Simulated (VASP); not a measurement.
**CsH: single point with PBE**

CsH:

```
Cs H
1.0
     3.68033    0.00000    0.00000
     0.00000    3.68033    0.00000
     0.00000    0.00000    3.84572
Cs H
1 1
Direct
  0.00000 0.00000 0.00000
  0.50000 0.50000 0.50000
```

The cell comes from a database or a generator and needn't be the stable form of this composition.

- Program: VASP 6.6.1
- Task: single point
- Functional: PBE
- Potentials or basis: VASP PAW PBE potentials, release 64 (Cs_sv, H)
- Cutoff: 520 eV
- k mesh: 6 × 6 × 6
- Occupations: gaussian, width 0.02 eV
- Spin: no spin polarisation

```
Pressure               : 1.5 GPa
Band gap on the k mesh : 2.47 eV, direct
```

Stress tensor (GPa, compression positive):
```
2.18 0.00 0.00
0.00 2.18 0.00
0.00 0.00 0.08
```

Levels at points of the mesh, in eV from the valence-band top:
```
           k point  band 2  band 3  band 4  band 5  band 6  band 7  band 8  band 9
(0.00, 0.00, 0.00)   -7.89   -7.67   -7.67   -2.03    3.32    3.36    7.69    9.69
(0.50, 0.00, 0.00)   -9.59   -7.68   -7.47   -0.17    2.83    4.24    5.80    6.40
(0.50, 0.50, 0.00)   -9.19   -9.19   -7.48   -1.31    4.74    6.15    6.89    6.89
(0.00, 0.00, 0.50)   -9.38   -7.53   -7.53   -0.21    2.69    4.04    6.54    6.54
(0.50, 0.00, 0.50)   -9.28   -8.96   -7.35   -1.40    4.52    6.74    7.13    7.22
(0.50, 0.50, 0.50)   -8.98   -8.98   -8.66    0.00    2.47    2.78    2.78   11.99
```

Wall time 16 s on 1 thread of Intel(R) Xeon(R) Platinum 8375C CPU @ 2.90GHz (Ice Lake), with other jobs on the host, peak memory 0.16 GiB.

Caveat: spin-orbit coupling is left out, which moves the levels of the heavy elements. As with any semilocal functional, this PBE gap is likely too small.
